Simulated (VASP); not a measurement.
Write the native input for VASP 6.6.1 that does the following.

* Task: relaxation of cell and atoms
* Functional: BEEF-vdW
* Potentials or basis: VASP PAW PBE potentials, release 64 (Hg, S)
* Cutoff: 600 eV
* k mesh: 8 × 8 × 8
* Occupations: fermi-dirac, width 0.05 eV
* Spin: no spin polarisation
* Further INCAR settings: ALGO = Normal; EDIFF = 1e-07; IBRION = 2; EDIFFG = -0.02; NSW = 40; ISIF = 3

The structure of HgS lies in POSCAR:

```
HgS
1.0
    0.0000000000      2.9258500000      2.9258500000
    2.9258500000      0.0000000000      2.9258500000
    2.9258500000      2.9258500000      0.0000000000
Hg S
1 1
Direct
    0.0000000000      0.0000000000      0.0000000000
    0.7500000000      0.7500000000      0.7500000000
```

Measurements of this composition are mostly on another form, of space group No. 152.

These files were run (other wordings do the same):

INCAR

```
SYSTEM = HgS
PREC = Accurate ; ENCUT = 600
EDIFF = 1E-7 ; ISMEAR = -1
SIGMA = 0.05 ; LREAL = .FALSE.
LASPH = .TRUE. ; NELM = 80
ALGO = Normal ; ISIF = 3
LWAVE = .FALSE. ; LCHARG = .FALSE.
GGA = BF ; LUSE_VDW = .TRUE.
ZAB_VDW = -1.8867 ; IBRION = 2
NSW = 40 ; EDIFFG = -0.02
```

KPOINTS

```
regular mesh
0
G
  8 8 8
  0 0 0
```

Potentials or basis: VASP PAW PBE potentials, release 64 (Hg, S).

Command:

```sh
$ cat potpaw_PBE.64/Hg/POTCAR potpaw_PBE.64/S/POTCAR > POTCAR
$ mpirun -np 1 vasp_std > vasp.out
```

It gave:

```
Relaxed volume                         : 27.84 Å³/atom
Relaxed cell                           : a = 4.286 Å, b = 4.286 Å, c = 4.286 Å, α = 60.00°, β = 60.00°, γ = 60.00°
Space group after relaxing (to 0.05 Å) : F-43m (No. 216)
Energy gained by relaxing              : 49.1 meV/atom
Ionic steps                            : 3
Pressure after relaxing                : 0.0 GPa
Band gap on the k mesh                 : none (metal or under the smearing width)
```

Caveat: the PAW data sets were made with another functional, which shifts forces and pressure a little; the volume moved by +11 % from the deposited cell, more than functionals usually miss.

It took 3.1 min on 1 thread of Intel(R) Xeon(R) 6975P-C (Granite Rapids) (shared host), peak memory 0.48 GiB.
